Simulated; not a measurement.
## Calculated gradients around a point defect for SnO2 with fluorine replacing O

Defect: fluorine replacing O, cell charge +1, 36 atoms; a supercell of SnO2 (rutile type, P4_2/mnm) built from a refined structure from the COD, with the ions relaxed around the defect (PBE).

```cif
data_Sn12O23F
_symmetry_space_group_name_H-M 'Pmm2'
_symmetry_Int_Tables_number 25
_cell_length_a 6.7005
_cell_length_b 9.5595
_cell_length_c 6.7005
_cell_angle_alpha 90.000
_cell_angle_beta 90.000
_cell_angle_gamma 90.000
loop_
_atom_site_label
_atom_site_type_symbol
_atom_site_symmetry_multiplicity
_atom_site_Wyckoff_symbol
_atom_site_fract_x
_atom_site_fract_y
_atom_site_fract_z
Sn1 Sn 1 a 0.0000 0.0000 0.9795
Sn2 Sn 2 g 0.0000 0.3339 0.0063
Sn4 Sn 1 c 0.5000 0.0000 0.4989
Sn5 Sn 2 h 0.5000 0.3336 0.4979
Sn7 Sn 2 g 0.0000 0.1754 0.5108
Sn8 Sn 1 b 0.0000 0.5000 0.5030
Sn10 Sn 2 h 0.5000 0.1663 0.9998
Sn11 Sn 1 d 0.5000 0.5000 0.9980
F F 1 a 0.0000 0.0000 0.3003
O14 O 2 g 0.0000 0.3327 0.3097
O16 O 1 c 0.5000 0.0000 0.8037
O17 O 2 h 0.5000 0.3319 0.8036
O19 O 4 i 0.3025 0.1655 0.4949
O20 O 2 f 0.3048 0.5000 0.5000
O22 O 4 i 0.8077 0.1640 0.0014
O23 O 2 f 0.8053 0.5000 0.0060
O25 O 1 a 0.0000 0.0000 0.6789
O26 O 2 g 0.0000 0.3367 0.7021
O28 O 1 c 0.5000 0.0000 0.1941
O29 O 2 h 0.5000 0.3326 0.1930
```

One atom of each set is listed; the run and its k-mesh use a cell of 36 atoms with edges of 6.70, 6.70, 9.56 Å.

Method: Kohn–Sham DFT, PBE, plane waves and PAW, scalar-relativistic, 420 eV cutoff, Γ-centred 3×3×2 k-points, Fermi–Dirac smearing 0.01 eV, cell charge +1.

Conventions: |V_zz| ≥ |V_yy| ≥ |V_xx|, η = (V_xx − V_yy)/V_zz, C_Q = eQV_zz/h.

Moments used: Q(17O) = -25.58 mb. A dash for C_Q marks nuclei without such a moment.

The last gradient column comes from a run on the pure host: its own cell of 6 atoms at the same lattice, PBE, 7×7×10 k-points, ions relaxed with PBE. Small differences can come from the two k-meshes. Its pressure is 11 GPa.

(1) What gradients do the nuclei at and around the defect feel?

## Answers

(1) The run is not spin-polarised.

```tsv
site	atoms alike	distance (Å)	V_zz (10²¹ V/m²)	η	C_Q (MHz)	V_zz (η) in the pure host
F	1	0.00	-9.71	0.25	–	O -10.59 (0.14)
Sn1	1	2.15	11.90	0.87	–	5.70 (0.53)
Sn7	2	2.19	13.12	0.04	–	5.70 (0.53)
O25	1	2.54	-11.19	0.04	6.92	-10.59 (0.14)
O22	4	2.85	-10.42	0.17	6.45	-10.59 (0.14)
O19	4	2.88	-10.91	0.32	6.75	-10.59 (0.14)
O17	2	5.69	-10.75	0.16	6.65	-10.59 (0.14)
Sn11	1	6.18	6.19	0.31	–	5.70 (0.53)
```

The nearest sites are listed, then the nearest (where missing) and the farthest of each element: 8 of 20 sites, with |V_zz| up to 11.05 on the others.

Against the pure host, among the host's own atoms, the gradient tensor moves most on Sn1 at 2.15 Å, by 13.23 along its most changed direction (V_zz from 5.70 to 11.90, now along another axis); on Sn11, the farthest listed (6.18 Å), it moves by 0.80. On Sn1 the largest value lies along another axis than in the host, so the two V_zz can't be compared directly.

The impurity has 3 Sn at 2.15–2.19 Å.

The defect repeats with the cell of 36 atoms, so it feels its images. O17 and Sn11 lie about as near to a second image as to the first, so V_zz and η there (zeros too) aren't those beside a lone defect. The relaxation keeps the site symmetry mm2 of the start, so the impurity can move only along its axis; a start off the site could end lower. A uniform background compensates the cell's charge. Without spin–orbit coupling (the program notes it for Sn) the gradients can shift by some per cent, and by up to a factor of two as the program warns. The cell keeps the host's lattice, and with the defect in it the PBE pressure is 12 GPa (in a charged cell this depends on the convention for the mean potential). Where η is near 1 the sign of V_zz means little.

Timing: of two timed runs behind this (inputs of 6 to 36 atoms), the shorter took 38 s of wall time and the longer 9.1 min, on one thread of Arm Neoverse N1 or Arm Neoverse V1. Launch command: `dft run input.yaml --threads 1 --pin off --max-ram 3072MiB --backend cpu --events-out ev --progress --plain --runs-dir out`. The machines were shared, so the times are rough. The program was a development build.
